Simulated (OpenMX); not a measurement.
BaH2:

```
Ba H
1.0
     4.46203    0.00000    0.00000
    -2.23101    3.86423    0.00000
     0.00000    0.00000    6.05529
Ba H
2 4
Direct
  0.33333 0.66667 0.25000
  0.66667 0.33333 0.75000
  0.00000 0.00000 0.00000
  0.00000 0.00000 0.50000
  0.66667 0.33333 0.25000
  0.33333 0.66667 0.75000
```

The cell comes from a database or a generator and needn't be the stable form of this composition.

```yaml
Program: OpenMX 3.8.5
Task: single point
Functional: PBE
Potentials_or_basis: OpenMX 2013 PBE set, Ba10.0-s3p2d2, H6.0-s2p1, grid cutoff 300 Ry
k_mesh: 7 × 7 × 5
Occupations: fermi-dirac, width 0.05 eV
Spin: no spin polarisation
```

On this cell: pressure 0.6 GPa; largest force 0.017 eV/Å; band gap on the k mesh 1.67 eV, indirect (least direct gap 2.49 eV).

The same run follows on a disturbed copy (atoms moved at random, drawn with an rms of 0.05 Å):

```xyz
6
Lattice="4.4620 0.0000 0.0000 -2.2310 3.8642 0.0000 0.0000 0.0000 6.0553" Properties=species:S:1:pos:R:3 pbc="T T T"
Ba   -0.0140    2.5820    1.5349
Ba    2.2336    1.2965    4.5749
H    -0.0080   -0.0230   -0.0077
H    -0.0172   -0.0187    3.0274
H     2.2337    1.2915    1.5637
H     0.0013    2.5076    4.5329
```

**Question.** What does the disturbed cell give?

**Answer.** The energy moves by +1.8 meV/atom; pressure 0.6 GPa; largest force 0.207 eV/Å; band gap on the k mesh 1.67 eV, indirect (least direct gap 2.50 eV).

Forces in eV/Å, atoms in the order of the input:
```
Ba   0.051 -0.002  0.046
Ba  -0.019 -0.178 -0.101
H    0.008 -0.003  0.040
H    0.014 -0.005  0.026
H   -0.045 -0.016 -0.027
H   -0.010  0.206  0.015
```

Caveats: spin-orbit coupling is left out, which moves the levels of the heavy elements; an odd mesh through Γ misses points on the zone boundary, where band edges often lie; the basis of atomic orbitals isn't converged, which shifts pressures, moduli and gaps.

Run times: two timed runs behind this (PBE single point; inputs of 6 atoms) took 3.6 min of wall time each, on one thread of Arm Neoverse V1. Launch command: `openmx BaH2.dat -nt 1 > BaH2.std`. The hosts were shared with other jobs.
